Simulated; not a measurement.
# CdS: a single-point run

The task is a single-point run on CdS. The structure is shown as the input types it.

The COD entry's cell or inner coordinates are ideal or old and differ from later refinements, so a difference from it is no clean test against experiment.

Method: Kohn-Sham DFT, with the functional, basis and potentials that each input names.

1 further run of the same task is left out (it didn't finish). Runs told in other sessions of the task aren't counted.

**1. The structure to begin with**

The structure is tetragonal, space group I-4m2 (No. 119). Conventional cell: a = 4.054 Å, b = 4.054 Å, c = 5.820 Å, α = 90.00°, β = 90.00°, γ = 90.00°. Cd (site symmetry -4m2) is surrounded by 4 S at 2.49 Å. Around S (site symmetry -4m2) lie 4 Cd at 2.49 Å.

Coordinates:

```xyz
2
Lattice="0.0000 2.8664 2.9100 2.8664 0.0000 2.9100 2.8664 2.8664 0.0000" Properties=species:S:1:pos:R:3 pbc="T T T"
Cd    0.0000    0.0000    0.0000
S     4.2995    4.2995    4.3650
```

**2. The run**

input.yaml

```yaml
crystal:
  lattice:
    - [0.0, 2.86635, 2.91]
    - [2.86635, 0.0, 2.91]
    - [2.86635, 2.86635, 0.0]
  atoms:
    - { symbol: Cd, position: [0.0, 0.0, 0.0] }
    - { symbol: S, position: [0.75, 0.75, 0.75] }
kpoints:
  mp_grid: { grid: [9, 9, 9] }
scf:
  occupations: { method: fermi_dirac, width: 0.03 }
  max_iter: 100
hamiltonian:
  xc: pbe
  pseudopotentials: { kind: paw }
  hubbard: { sites: [{ species: Cd, l: p, u_eff: -5.0 }] }
output:
  forces: true
  stress: true
  eigenvalues: true
  efg: { contact_densities: true }
```

Run with:

```sh
> dft run input.yaml --threads 1 --pin off --max-ram 2048MiB --backend cpu --events-out ev --progress --plain --runs-dir out
```

Q: Will this input give a usable result? If not, why, and what should change?

The run converged and reported no error, with warnings (gradients without spin orbit). Convergence says nothing about whether the input makes sense.

In the input, hamiltonian.hubbard.sites is [{species: Cd, l: p, u_eff: -5.0}]. The U is negative: it rewards fractional occupations of the shell, where a positive U penalises them, and shifts its filled levels up and its empty ones down.

Run again and compare: delete hamiltonian.hubbard.sites.

Of two timed runs behind this (inputs of 2 atoms), the shorter took 8 s of wall time and the longer 8.6 s, on one thread of AMD EPYC 7R43 (Zen 3). The hosts were shared with other jobs. The program was a development build.
